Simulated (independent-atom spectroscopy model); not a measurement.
Calculated thin-foil intensities (RBEB ionisation, xraylib yields and rates) for an ideal detector. Only a fixed set of main lines is modelled (Kα, Kβ; from Sc Lℓ, Lη, Lα, Lβ1-4,6,15, Lγ1-3; from Gd Mα and Mβ, which are rough), and Siegbahn partners within 80 eV are merged at their weighted mean. Lines under 0.5 % are left out. Conditions: 200 keV beam, spectrum up to 40 keV.

Question: Which composition gives this spectrum?

```csv
energy (keV),relative intensity
0.525,72.6
1.041,100.0
1.979,56.5
2.052,21.9
8.041,1.7
9.167,35.4
10.510,2.3
10.708,13.3
10.868,2.7
10.919,6.5
12.513,2.6
12.841,0.56
12.924,0.72
```

In this model the signal per atom, relative to the largest, is 0.321 for the peak at 0.525, 0.442 for the peak at 1.041, 1.00 for the peak at 1.979.

A. Na₂IrO₂
B. NaIrO₃
C. Na₄IrO₄
D. Na₂IrO₃

Answer: C. Assignments: 0.525 O Kα1,2, 1.041 Na Kα1,2, 1.979 Ir Mα1,2, 2.052 Ir Mβ, 8.041 Ir Lℓ, 9.167 Ir Lα1,2, 10.510 Ir Lβ4, 10.708 Ir Lβ1, 10.868 Ir Lβ3, 10.919 Ir Lβ2,15, 12.513 Ir Lγ1, 12.841 Ir Lγ2, 12.924 Ir Lγ3. Intensity over signal per atom gives O 72.6/0.321 ≈ 230, Na 100.0/0.442 ≈ 230, Ir 56.5/1.00 ≈ 57, in the ratio 4 : 4 : 1.
